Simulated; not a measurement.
**TiO: a faulty run and its cure**

Someone meant to compute TiO with PBEsol, plane waves and PAW and wrote this input.

```yaml
crystal:
  lattice:
    - [2.8516080131, 0.0, 0.0]
    - [-1.4258040066, 2.469564981, 0.0]
    - [0.0, 0.0, 5.567503]
  atoms:
    - { symbol: Ti, position: [0.0, 1.6464, 1.3919] }
    - { symbol: Ti, position: [1.4258, 0.8232, 4.1756] }
    - { symbol: O, position: [0.0, 0.0, 0.0] }
    - { symbol: O, position: [0.0, 0.0, 2.7838] }
basis:
  ecutwfc: 420
kpoints:
  mp_grid: { grid: [12, 12, 4] }
hamiltonian:
  xc: pbesol
scf:
  occupations: { method: gaussian, width: 0.1 }
  max_iter: 59
output:
  forces: true
  stress: true
  eigenvalues: true
```

Command:

```bash
dft run input.yaml --threads 1 --pin off --max-ram 2560MiB --backend cpu --events-out ev --progress --plain --runs-dir out
```

The program printed (HF is the Harris–Foulkes energy, dr2 the density residual in eV):

```text
Pseudopotential: O, paw, valence charge 6, recommended cutoff 420 eV (normal)
Crystal: 4 atoms, lattice volume = 39.208 Å³
Basis set: ecut = 420 eV, 799 PW (Γ), exchange–correlation on 40×40×80 points (8 copies of the dense FFT grid, shifted against one another)
Bands: 22, of which v1, the nominal top of the filled ones, is band 18 counted from 1 (17 counted from 0)
Symmetry: 1 space group operations
Space group: P1 (ITA 1), of the structure as read, at distance tolerance 3.4e-5 Å
k-points: 292 of 576 (time reversal used)
PAW frozen core: Ti, regenerated for the run's functional, and the local potential with it (the file was generated under x = pbe(κ = 0.804, μ = 0.2195), c = pbe(β = 0.0667))
PAW frozen core: O, regenerated for the run's functional, and the local potential with it (the file was generated under x = pbe(κ = 0.804, μ = 0.2195), c = pbe(β = 0.0667))
Initial density: superposition of atomic densities, corrected by the library's trained network
SCF iter   1: HF=-6058.323625 eV  Δρ=3.37e-2  dr2=3.12e-1
SCF iter   2: HF=-6058.251296 eV  Δρ=1.72e-2  dr2=8.86e-2
SCF iter   3: HF=-6058.229839 eV  Δρ=3.45e-3  dr2=7.35e-3
SCF iter   4: HF=-6058.229181 eV  Δρ=1.11e-3  dr2=1.47e-3
   ...
SCF iter   7: HF=-6058.229083 eV  Δρ=5.66e-5  dr2=1.32e-6
SCF iter   8: HF=-6058.229083 eV  Δρ=1.73e-5  dr2=1.29e-7
SCF iter   9: F=-6058.229083 eV  HF=-6058.229083 eV  Δρ=6.27e-6  dr2=1.83e-8
SCF 1 converged in 9 iterations: F = -6058.229083 eV  dr2 = 1.83e-8
SCF converged after 9 iterations
Free energy (F): -6058.229083 eV
E sigma→0 (E₀):  -6058.220537 eV
Entropy (-TS):   -0.017091 eV (-4.273 meV/atom)
Fermi energy:    14.927920 eV
--- Forces (eV/Å), atoms counted from 1 ---
  atom   1  Ti    -9.48574227    -3.26544625    21.83893863
  atom   2  Ti     7.82760544     0.01240675   -13.00345798
  atom   3  O      1.40078639     3.67398793     2.11110669
  atom   4  O      0.25722939    -0.42098769   -10.94593229
--- Stress (GPa, compression-positive) ---
      118.001009      16.587786     -53.379536
       16.587787      42.674265     -29.001601
      -53.379537     -29.001602     170.036870
  P = ⅓ Tr σ = 110.2374 GPa (1102.374 kbar)
```

**Question.** What is the cause?
A. A functional's name that the program doesn't know
B. A total moment locked at a wrong value
C. A Hubbard U on a shell that the atom lacks
D. Spin-orbit coupling without non-collinear spin
E. Cartesian positions typed as fractional ones

**Answer.** E. The positions, taken modulo the cell, no longer form the crystal. The cure is fractional positions.

The change to the input (which also takes the mesh and iteration limit of the reference run):

```diff
 crystal:
   atoms:
-    - { symbol: Ti, position: [0.0, 1.6464, 1.3919] }
-    - { symbol: Ti, position: [1.4258, 0.8232, 4.1756] }
+    - { symbol: Ti, position: [0.33333333, 0.66666667, 0.25] }
+    - { symbol: Ti, position: [0.66666667, 0.33333333, 0.75] }
-    - { symbol: O, position: [0.0, 0.0, 2.7838] }
+    - { symbol: O, position: [0.0, 0.0, 0.5] }
 kpoints:
-  mp_grid: { grid: [12, 12, 4] }
+  mp_grid: { grid: [18, 18, 8] }
 scf:
-  max_iter: 59
```

Result of the mended run: no gap, a pressure of -10.00 GPa. The faulty run's energy lay 4.11 eV per atom higher.

Time of the mended run: 15 s on 1 thread of Intel(R) Xeon(R) Platinum 8259CL CPU @ 2.50GHz (Skylake/Cascade Lake), on a shared host, peak memory 0.46 GiB.

This form isn't the usual stable structure of the compound.